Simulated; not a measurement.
## Two inputs for Li2O with fluorine replacing O

This input was run with an electronic-structure code:

```yaml
crystal:
  lattice:
    - [0.0, 4.61, 4.61]
    - [4.61, 0.0, 4.61]
    - [4.61, 4.61, 0.0]
  atoms:
    - { symbol: Li, position: [0.1329016373, 0.1329016373, 0.1339244499] }
    - { symbol: Li, position: [0.1333804292, 0.1333804292, 0.6003906828] }
    - { symbol: Li, position: [0.1330804754, 0.6005400784, 0.1339076077] }
    - { symbol: Li, position: [0.1309029067, 0.623029726, 0.6237468936] }
    - { symbol: Li, position: [0.6005400784, 0.1330804754, 0.1339076077] }
    - { symbol: Li, position: [0.623029726, 0.1309029067, 0.6237468936] }
    - { symbol: Li, position: [0.6229420512, 0.6229420512, 0.1316493965] }
    - { symbol: Li, position: [0.6231289944, 0.6231289944, 0.6239268193] }
    - { symbol: Li, position: [0.3770579488, 0.3770579488, 0.3775334989] }
    - { symbol: Li, position: [0.3768710056, 0.3768710056, 0.870184808] }
    - { symbol: Li, position: [0.376970274, 0.8690970933, 0.3776795263] }
    - { symbol: Li, position: [0.3994599216, 0.8669195246, 0.8675281615] }
    - { symbol: Li, position: [0.8690970933, 0.376970274, 0.3776795263] }
    - { symbol: Li, position: [0.8669195246, 0.3994599216, 0.8675281615] }
    - { symbol: Li, position: [0.8670983627, 0.8670983627, 0.3997277245] }
    - { symbol: Li, position: [0.8666195708, 0.8666195708, 0.8671515411] }
    - { symbol: F, position: [0.0, 0.0, 0.0027538544], spin: 1.0 }
    - { symbol: O, position: [0.0, 0.0, 0.500653296] }
    - { symbol: O, position: [-2.86657e-05, 0.4998706665, 0.0008635229] }
    - { symbol: O, position: [2.86657e-05, 0.5001293335, 0.5007055237] }
    - { symbol: O, position: [0.4998706665, -2.86657e-05, 0.0008635229] }
    - { symbol: O, position: [0.5001293335, 2.86657e-05, 0.5007055237] }
    - { symbol: O, position: [0.5, 0.5, 0.000903616] }
    - { symbol: O, position: [0.5, 0.5, 0.5007440916] }
magnetization:
  spin_polarized: true
kpoints:
  mp_grid: { grid: [4, 4, 4] }
scf:
  occupations: { method: gaussian, width: 1.0 }
  max_iter: 75
hamiltonian:
  xc: pbe
  pseudopotentials: { kind: paw }
output:
  forces: true
  stress: true
  populations: true
  efg:
    quadrupole_moments_barn: { Li: -0.0401, O: -0.02558 }
    contact_densities: true
```

It converged. Of its output the block on the nuclei alone is shown, without the SCF iterations, energies, forces and stress (one atom of each set):

```
--- PAW observables at the nuclei: V_zz in 10²¹ V/m², potentials from the cell's mean, atoms counted from 1 ---
  atom   1  Li V_zz =    +0.211428   η = 0.0046   by run symmetry: allowed   C_q = -0.2050 MHz
            electrostatic potential = -167.090890 V   contact ρ = 94.727317 e/Å³   contact ρ_s (e/Å³): all electrons +0.000000, valence +0.000000
  atom   2  Li V_zz =    +0.217507   η = 0.0072   by run symmetry: allowed   C_q = -0.2109 MHz
            electrostatic potential = -167.084792 V   contact ρ = 94.726762 e/Å³   contact ρ_s (e/Å³): all electrons +0.000000, valence +0.000000
  atom   3  Li V_zz =    +0.213976   η = 0.0044   by run symmetry: allowed   C_q = -0.2075 MHz
            electrostatic potential = -167.087146 V   contact ρ = 94.726654 e/Å³   contact ρ_s (e/Å³): all electrons +0.000000, valence +0.000000
  atom   4  Li V_zz =    -0.023773   η = 0.0427   by run symmetry: allowed   C_q = +0.0231 MHz
            electrostatic potential = -167.269213 V   contact ρ = 94.741711 e/Å³   contact ρ_s (e/Å³): all electrons +0.000001, valence +0.000001
  atom  17  F  V_zz =    -0.002445   η = 0.3842   by run symmetry: allowed
            electrostatic potential = -733.881852 V   contact ρ = 3129.087658 e/Å³   contact ρ_s (e/Å³): all electrons -0.000007, valence -0.000007
  atom  18  O  V_zz =    +0.261100   η = 0.7066   by run symmetry: allowed   C_q = -0.1615 MHz
            electrostatic potential = -619.399542 V   contact ρ = 2155.507209 e/Å³   contact ρ_s (e/Å³): all electrons -0.000003, valence -0.000004
  atom  19  O  V_zz =    +0.263616   η = 0.6239   by run symmetry: allowed   C_q = -0.1631 MHz
            electrostatic potential = -619.401785 V   contact ρ = 2155.512192 e/Å³   contact ρ_s (e/Å³): all electrons -0.000003, valence -0.000004
  atom  23  O  V_zz =    +0.262329   η = 0.5646   by run symmetry: allowed   C_q = -0.1623 MHz
            electrostatic potential = -619.401244 V   contact ρ = 2155.510451 e/Å³   contact ρ_s (e/Å³): all electrons -0.000003, valence -0.000004
  atom  24  O  V_zz =    +0.007860   η = 0.0719   by run symmetry: allowed   C_q = -0.0049 MHz
            electrostatic potential = -619.562851 V   contact ρ = 2155.426636 e/Å³   contact ρ_s (e/Å³): all electrons -0.000005, valence -0.000007
```

Problem. Can these gradients be trusted, and how do they compare with a run on standard settings?

Solution. No. Against the standard input the change is `scf.occupations`: {method: fermi_dirac, width: 0.01} → {method: gaussian, width: 1.0}; `scf.max_iter`: not typed → 75. A site carries the number of its first atom; V_zz in 10²¹ V/m².

| site | atom | V_zz standard | η standard | V_zz here | η here |
| --- | --- | --- | --- | --- | --- |
| Li1 | 1 | 0.19 | 0.00 | 0.21 | 0.00 |
| Li2 | 2 | 0.19 | 0.01 | 0.22 | 0.01 |
| Li3 | 3 | 0.19 | 0.01 | 0.21 | 0.00 |
| Li4 | 4 | -0.040 | 0.02 | -0.024 | 0.04 |
| F | 17 | <0.005 | – | <0.005 | – |
| O18 | 18 | 0.13 | 0.93 | 0.26 | 0.71 |
| O19 | 19 | 0.13 | 0.76 | 0.26 | 0.62 |
| O23 | 23 | 0.13 | 0.64 | 0.26 | 0.56 |

The largest change of V_zz is on O18, from 0.13 to 0.26. Where |V_zz| stays above 0.1, η moves most on O18, from 0.93 to 0.71. Other sites with |V_zz| of 0.02 or less aren't listed. The absolute magnetisation of the cell goes from 0.4 to 0.0 μB. New warnings: seeded moment not kept. The changed input holds a smearing of electronvolts, so its numbers aren't properties of the crystal.

On the reference run: The defect repeats with the cell of 24 atoms, so it feels its images: sites between two images don't show the values beside a lone defect, and zeros or small values of η there can come from the images' arrangement. The centre was started off its lattice site, so that it could distort. The defect cell has no gap above 0.1 eV on its mesh, so the values can hang on the smearing and the k-mesh. With these PAW files V_zz is typically within 2 to 3 % of all-electron values, but misses above 10 % occur on Li. The run lost most of its start moments on F; a state with other moments may lie lower.

Timing: of two timed runs behind this (inputs of 24 atoms), the shorter took 64 s of wall time and the longer 3.5 min, on one thread of AMD EPYC 7R13 (Zen 3). Launch command: `dft run input.yaml --threads 1 --pin off --max-ram 3072MiB --backend cpu --events-out ev --progress --plain --runs-dir out`. The hosts were shared, and the program was a development build.
